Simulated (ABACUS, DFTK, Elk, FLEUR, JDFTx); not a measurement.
# Equation of state of GaP under PBEsol

Symmetry: F-43m, No. 216, cubic system. The conventional cell has a = 5.451 Å, b = 5.451 Å, c = 5.451 Å, α = 90.00°, β = 90.00°, γ = 90.00°. Ga (site symmetry -43m) has 4 P at 2.36 Å as nearest neighbours. P (site symmetry -43m) is surrounded by 4 Ga at 2.36 Å.

The cell was scaled at fixed shape and fractions and run with DFTK, PseudoDojo SR PBEsol 0.4.1 standard (PBEsol), cutoff 1088 eV; PBEsol, k mesh 8 × 8 × 8 on the cell of 2 atoms, fermi-dirac occupations of 0.05 eV, no spin polarisation, no spin-orbit coupling. Energies are those that the program minimises, any entropy of the smearing included.

```tsv
V (Å³/atom)	energy over the lowest row (meV/atom)
19.0260	17.288
19.4308	6.507
19.8356	0.925
20.2404	0.000
20.6452	?
21.0500	10.232
21.4548	20.560
```

Q: Fit the third-order Birch-Murnaghan form, give V0, B0 and B′, and predict the energy left open.

A: With y = (V0/V)^(2/3), E = E0 + (9 V0 B0/16) [(y - 1)³ B′ + (y - 1)² (6 - 4y)]. Least squares through the rows shown give V0 = 20.1220 Å³/atom, E0 = -0.181 meV, B0 = 84.65 GPa (1 eV/Å³ = 160.218 GPa) and B′ = 4.48, with a largest miss of 0.002 meV. At V = 20.6452 the form with these constants gives 3.248 meV; the run gave 3.246 meV an atom. Other set-ups at this level, from all their volumes (Å³/atom, GPa): ABACUS, PseudoDojo NC SR 0.4.1 PBEsol standard, plane waves: V0 20.121, B0 84.65; Elk, all-electron APW+lo, large basis: V0 20.111, B0 84.94; FLEUR, all-electron, FLAPW: V0 20.104, B0 84.95; JDFTx, PseudoDojo-SR-PBEsol-0.4.1-standard: V0 20.121, B0 84.66. Measured volume: 20.24 Å³/atom (pmc:10995952, doi:10.1021/acs.cgd.3c01337), so the fit lies -0.6 % from it. Measured modulus: 87.5 GPa (arxiv:1709.06667), so the fit lies -3.3 % from it. The runs are for a static lattice.

Wall times with 2 atoms in the input, where recorded: PBEsol single point in Elk, 6.8 min on 4 threads of AMD EPYC 7R43 (Zen 3). The times give a sense of scale. The hosts were shared with other jobs, which can slow a run.
